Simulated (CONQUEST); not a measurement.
Input of a CONQUEST 1.3 run:

Contents of Conquest_input:

```
IO.Title Ta2CS2
IO.Coordinates coords.dat
IO.FractionalAtomicCoords T
IO.Iprint 2
IO.Iprint_init 1
General.NumberOfSpecies 3
General.PseudopotentialType hamann
AtomMove.TypeOfRun static
AtomMove.FullStress T
Grid.GridCutoff 120
DM.SolutionMethod diagon
Diag.MPMesh T
Diag.GammaCentred T
Diag.MPMeshX 8
Diag.MPMeshY 5
Diag.MPMeshZ 3
Diag.kT 0.00183747
minE.SCTolerance 1e-6
SC.MaxIters 100
IO.AtomChargeOutput T
IO.DumpChargeDensity T
IO.DumpESPot T
%block ChemicalSpeciesLabel
1 180.950 Ta
2 32.070 S
3 12.010 C
%endblock
```

coords.dat

```
    6.2110847752     0.0000000000     0.0000000000
    0.0000000000    10.7579144032     0.0000000000
    0.0000000000     0.0000000000    16.6743662958
10
  0.0000000000   0.6666666670   0.8658250800 1 T T T
  0.5000000000   0.1666666670   0.8658250800 1 T T T
  0.0000000000   0.3333333330   0.1341749200 1 T T T
  0.5000000000   0.8333333330   0.1341749200 1 T T T
  0.0000000000   0.3333333330   0.6841193400 2 T T T
  0.5000000000   0.8333333330   0.6841193400 2 T T T
  0.0000000000   0.6666666670   0.3158806600 2 T T T
  0.5000000000   0.1666666670   0.3158806600 2 T T T
  0.0000000000   0.0000000000   0.0000000000 3 T T T
  0.5000000000   0.5000000000   0.0000000000 3 T T T
```

Potentials or basis: PseudoDojo NC PBE, DZP, grid cutoff 120 Ha.

Launch:

```sh
$ OMP_NUM_THREADS=1 Conquest
```

**Question.** Predict the band gap on the k mesh.

**Answer.** None (metal or under the smearing width).

**Question.** What does it give for the Mulliken charges?

**Answer.** Ta +1.03; S -0.30; C -1.45 e.

**Question.** Predict the pressure.

**Answer.** 2.9 GPa.

Forces in eV/Å, atoms in the order of the input:
```
Ta   0.000  0.060  0.144
Ta   0.000  0.060  0.144
Ta   0.000 -0.060 -0.144
Ta   0.000 -0.060 -0.144
S    0.000 -0.033 -0.450
S    0.000 -0.033 -0.450
S    0.000  0.033  0.450
S    0.000  0.033  0.450
C    0.000  0.000  0.000
C    0.000  0.000  0.000
```

Caveat: the box holds several primitive cells, so bands are folded and the points are those of the box's own zone; this functional lacks dispersion, which binds the layers, so the pressure and a relaxed spacing across them are unreliable; the basis of atomic orbitals isn't converged, which shifts pressures, moduli and gaps. Spin-orbit coupling is left out, which matters for the levels of Ta.

Time and hardware: the PBE single point behind this took 2.4 min on one thread of Intel Xeon Platinum 8488C (Sapphire Rapids). The host was shared with other jobs, which can slow a run.
